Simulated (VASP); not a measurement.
## VASP inputs for GeI2 (strained measured structure)

INCAR

```
EDIFF = 1E-7
PREC = Accurate
IBRION = -1
NSW = 0
LASPH = .TRUE.
ISIF = 2
GGA = PE
LWAVE = .FALSE.
SIGMA = 0.02
NBANDS = 21
LCHARG = .FALSE.
ENCUT = 520
ISMEAR = -1
LREAL = .FALSE.
NELM = 120
```

KPOINTS

```
KPOINTS created by Atomic Simulation Environment
0
Gamma
12 12 4
0 0 0
```

KPOINTS_OPT

```
special points
7
Reciprocal
0.0000000000 0.0000000000 0.0000000000 1
0.5000000000 0.0000000000 0.0000000000 1
0.3333333333 0.3333333333 0.0000000000 1
0.0000000000 0.0000000000 0.5000000000 1
0.5000000000 0.0000000000 0.5000000000 1
0.3333333333 0.3333333333 0.5000000000 1
-0.0312500000 0.0156250000 -0.5000000000 1
```

POSCAR

```
Ge I
 1.0000000000000000
     4.2244272762409336    0.0000000000000000    0.0000000000000000
    -2.1122136381204668    3.6584613376645505    0.0000000000000000
     0.0000000000000000    0.0000000000000000    6.6981500511999998
 Ge  I
   1   2
Cartesian
  0.0000000000000000 -0.0000000000000000  0.0000000000000000
  0.0000000000000001  2.4389742251097002  1.7328640000068278
  2.1122136381204668  1.2194871125548501  4.9652860511931713
```

VASP ran with the recommended PBE PAW datasets (28 valence electrons in the cell).

Estimate the main results of this run.

gap between bands v and c 1.85 eV; least direct gap 1.85 eV; pressure 1.8 GPa; largest force 0.03 eV/Å.

Band v is the last that the valence electrons fill when counted band by band, and c is the next. Levels in eV from the top of v:

| point | v−1 | v | c | c+1 |
| --- | --- | --- | --- | --- |
| Γ | -1.17 | -0.95 | 2.14 | 2.66 |
| M | -1.07 | -0.60 | 2.45 | 3.15 |
| K | -2.17 | -0.89 | 4.13 | 4.13 |
| A | -0.98 | 0.00 | 1.85 | 2.44 |
| L | -1.48 | -1.02 | 2.98 | 3.17 |
| H | -1.13 | -0.11 | 2.93 | 2.93 |

Run time: the PBE single point behind this (3 atoms in its input) took 97 s (wall time) on one MPI rank of Intel Xeon Platinum 8488C. Command: `mpirun -np 1 vasp_std`. The host was shared with other jobs.
